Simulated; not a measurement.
How TiAl stores the work of compression

All numbers below come from DFT PBE, scalar-relativistic, plane waves, PAW. Settings: 420 eV cutoff, 14×14×10 k-mesh, Gaussian smearing of 0.10 eV, no spin polarisation.

Reference structure (relaxed):

```
CELL_PARAMETERS angstrom
2.82164 0.00000 0.00000
0.00000 2.82164 0.00000
0.00000 0.00000 4.07827
ATOMIC_POSITIONS crystal
Ti 0.50000 0.50000 0.50000
Al 0.00000 0.00000 0.00000
```

Cell and atoms were relaxed at each target pressure within the start's symmetry (P4/mmm), at zero temperature; other phases can be more stable under pressure. H = E + PV with P the target; E is the free energy at the smearing used, whose derivative the pressure is, per atom and counted from zero pressure. The mesh named is that at zero pressure; some other pressures ran on another.

| P (GPa) | V (Å³/atom) | E − E0 (meV) | H − H0 (meV) |
| --- | --- | --- | --- |
| 0 | 16.235 | 0.0 | 0.0 |
| 2 | 15.960 | 1.7 | 200.9 |
| 5 | 15.594 | 9.6 | 496.2 |
| 10 | 15.048 | 34.8 | 974.0 |
| 20 | 14.178 | 114.4 | 1884.2 |
| 40 | 12.925 | 343.9 | 3570.6 |

Q: Thermodynamics gives dH/dP = V along a relaxed path. Integrate V over P by the trapezoid rule and compare with the computed enthalpies.

A: With 1 eV/Å³ = 160.22 GPa, each step adds the mean volume times ΔP / 160.22:
| P (GPa) | ∫V dP (meV) | H − H0 (meV) | difference (meV) |
| --- | --- | --- | --- |
| 2 | 200.9 | 200.9 | 0.0 |
| 5 | 496.4 | 496.2 | 0.2 |
| 10 | 974.5 | 974.0 | 0.5 |
| 20 | 1886.6 | 1884.2 | 2.4 |
| 40 | 3578.1 | 3570.6 | 7.5 |

V(P) curves upward, so the trapezoid rule runs high; integrating a smooth curve through the same points puts that excess at about 6.5 meV at 40 GPa, against the 7.5 meV found.

Q: At 40 GPa, how much of the enthalpy change is stored energy and how much is the PV term?

A: E rises by 344 meV/atom and PV is 40 × 12.925 / 160.22 = 3227 meV/atom, so PV makes 90 % of ΔH. So between rival structures at high pressure a small difference in volume can outweigh the difference in energy: 1 % of this volume is worth 32.3 meV/atom at this pressure.

Q: What bulk modulus do the lowest pressures give?

A: From the pressures that the runs reached, -1.93 GPa (16.522 Å³) and 2.00 GPa (15.960 Å³), B = −ΔP/Δln V = 3.93 / 0.0346 = 114 GPa, a mean over that range.

Cost: 7 of the runs behind this (inputs of 2 atoms) needed 11 to 34 s of wall time each (median 16 s), on one thread of Intel Xeon 6975P-C (Granite Rapids) or Intel Xeon at 2.7 GHz. Among them: PBE cell relaxation, 11 s. Launch command: `dft run input.yaml --threads 1 --pin off --max-ram 2560MiB --backend cpu --events-out ev --progress --plain --runs-dir out`. The hosts were shared with other jobs. The program was a development build.
